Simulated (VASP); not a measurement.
Wanted: the native input for a VASP 6.6.1 run.

| Quantity | Value |
| --- | --- |
| Task | single point |
| Functional | PBE |
| Potentials or basis | VASP PAW PBE potentials, release 64 (Ag, I) |
| Cutoff | 520 eV |
| k mesh | 6 × 6 × 4 |
| Occupations | gaussian, width 0.1 eV |
| Spin | no spin polarisation |
| Dipole correction | no |
| Further INCAR settings | ALGO = Fast; EDIFF = 1e-07; NBANDS = 22 |

The structure of Ag2I lies in POSCAR:

```
Ag2I
1.0
    3.3955903994      0.0000000000      0.0000000000
   -1.6977951997      2.9406675467      0.0000000000
    0.0000000000      0.0000000000      6.4870143417
Ag I
2 1
Direct
    0.6666666667      0.3333333333      0.3049000000
    0.3333333333      0.6666666667      0.6951000000
    0.0000000000      0.0000000000      0.0000000000
```

The cell isn't the ideal one: F replaced by I, lengths x 1.142, strained and moved within the space group.

These files were run (other wordings do the same):

INCAR

```
  PREC = Accurate
  ENCUT = 520
  EDIFF = 1E-7
  ISMEAR = 0
  SIGMA = 0.1
  LREAL = F
  LASPH = T
  NELM = 100
  ALGO = Fast
  ISIF = 2
  LWAVE = F
  LCHARG = T
  GGA = PE
  LELF = T
  LVHAR = T
  NBANDS = 22
```

KPOINTS

```
Automatic mesh
0
Gamma
  6 6 4
```

Potentials or basis: VASP PAW PBE potentials, release 64 (Ag, I).

The run is started by

```sh
$ cat potpaw_PBE.64/Ag/POTCAR potpaw_PBE.64/I/POTCAR > POTCAR
$ mpirun -np 1 vasp_std > vasp.out
```

It gave:

* Pressure: 13.8 GPa
* Largest force: 2.204 eV/Å
* Band gap on the k mesh: none (metal or under the smearing width)

Caveat: an odd number of electrons without spin polarisation forces a metal; a magnetic or distorted state may lie lower.

Run time: 18 s on 1 thread of Intel(R) Xeon(R) 6975P-C (Granite Rapids) (shared host), peak memory 0.19 GiB.
